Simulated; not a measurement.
GaP: stationary points along a deformation path

Computed with DFT PBEsol, scalar-relativistic, plane waves, PAW. Settings: plane waves to 420 eV, k-mesh 12×12×6 (Γ-centred), Gaussian smearing 0.05 eV. No spin polarisation. Energies are free energies at this smearing, counted from the undisturbed cell; pressure is positive in compression.

The undisturbed cell (as given, not relaxed at this level; it stands at -0.6 GPa; this wurtzite form isn't the usual structure):

```
Ga P
1.0
     3.84172    0.00000    0.00000
    -1.92086    3.32703    0.00000
     0.00000    0.00000    6.33293
Ga P
2 2
Direct
  0.66667 0.33333 0.50005
  0.33333 0.66667 0.00005
  0.66667 0.33333 0.87395
  0.33333 0.66667 0.37395
```

At fixed volume and fractional coordinates, lengths along (0.000, 0.000, 1.000) are scaled against those across it; ρ is that ratio over its starting value. V = 20.236 Å³/atom. Δσ is the stress along the axis less the mean stress across it (compression positive).

| ρ | ΔE (meV/atom) | Δσ (GPa) | space group |
| --- | --- | --- | --- |
| 0.800 | 487.3 | 56.24 | P6_3mc |
| 0.850 | 245.9 | 38.44 | P6_3mc |
| 0.920 | 60.2 | 17.83 | P6_3mc |
| 0.960 | 13.9 | 8.23 | P6_3mc |
| 1.000 | 0.0 | 0.01 | P6_3mc |
| 1.050 | 18.1 | -8.64 | P6_3mc |
| 1.100 | 66.3 | -15.80 | P6_3mc |
| 1.200 | 223.8 | -26.64 | P6_3mc |
| 1.300 | 425.8 | -32.32 | P6_3mc |

Q: How does the stress give the slope of the energy, and where is the energy stationary?

A: Along the path d ln(length) is 2/3 d ln ρ on the axis and −1/3 d ln ρ across it, so dE/d ln ρ = −(2/3) V Δσ: the energy falls with ρ where Δσ is positive. Δσ vanishes or changes sign at ρ = 1.000 (P6_3mc), a minimum at 0.0 meV/atom. Pairs of stationary points between two samples would go unseen, and could change a minimum read from distant neighbours into a maximum.

Q: Integrate that slope from ρ = 1 to 0.850 by the trapezoid rule.

A: With V/N in Å³ and 1 eV/Å³ = 160.2 GPa the slopes at ρ = 1.000, 0.960, 0.920, 0.850 are -1, -693, -1501, -3237 meV/atom per unit of ln ρ. The steps add 14.2 + 46.7 + 187.5 = 248.3 meV/atom, against 245.9 from the energies; the trapezoid rule misses the curvature of the slope within each step.

Forces appear on the atoms along this scan, and letting them relax would lower the energy and soften the response. The gap closes along the scan, which can put kinks into the curve.

Cost: 9 runs of about 2.9 core-minutes in all, on Intel Xeon Processor @ 2.70GHz (shared hosts).